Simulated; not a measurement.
TaS2 under changes of volume

One of the cells (20.191 Å³/atom); the others are scaled copies at fixed shape and fractional positions:

```
Ta S
1.0
     3.33852    0.00000    0.00000
    -1.66926    2.89124    0.00000
     0.00000    0.00000   12.55107
Ta S
2 4
Direct
  0.00000 0.00000 0.75000
  0.00000 0.00000 0.25000
  0.33333 0.66667 0.37347
  0.66667 0.33333 0.87347
  0.66667 0.33333 0.62653
  0.33333 0.66667 0.12653
```

The cell is a database's computed one.

```yaml
Program: an electronic-structure code
Functional: PBEsol
Dispersion: D3(BJ)
Potentials_or_basis: built-in PAW
Cutoff: "420 eV (not typed: the program's choice for these potentials)"
k_mesh: 9 × 9 × 3
Occupations: fermi-dirac, width 0.05 eV
Spin: no spin polarisation
```

```csv
volume (Å³/atom),energy over the lowest point (meV/atom),pressure (GPa),largest force (eV/Å)
18.980,?,?,?
19.384,0.00,-0.5,0.603
19.788,4.86,-3.2,0.263
20.191,16.22,-5.7,0.052
20.595,33.40,-7.9,0.344
20.999,55.79,-9.8,0.615
21.403,82.86,-11.6,0.867
```

Problem. What does the run at 18.980 Å³/atom give?

Solution. Energy over the lowest point 2.37 meV/atom; pressure 2.5 GPa; largest force 0.970 eV/Å.

Worked out: A Birch-Murnaghan fit of order 3 (a polynomial in V^(-2/3)) to the other rows has its minimum at 19.31 Å³/atom, just outside them, with B0 = V·E''(V) = 141 GPa and B' = 4.3 at fixed shape and positions, which overstates the stiffness. It gives 2.40 meV/atom at 18.980 Å³/atom, against the run's 2.37, and -dE/dV = 2.5 GPa, against 2.5.

Energies are extrapolated to zero smearing.

Caveats: the PAW data sets come from PBE, with cores solved anew for the run's functional, which leaves a small shift of forces and pressure.

Time and hardware: 7 timed runs behind this (PBEsol+D3(BJ) single point; inputs of 6 atoms) took 2.5 to 3.4 s of wall time each (median 2.6 s), on 2 threads of Arm Neoverse V1. Launch command: `dft run input.yaml --threads 2 --pin off --max-ram 5120MiB --backend cpu --events-out ev --progress --plain --runs-dir out`. The hosts were shared with other jobs. The program was a development build.
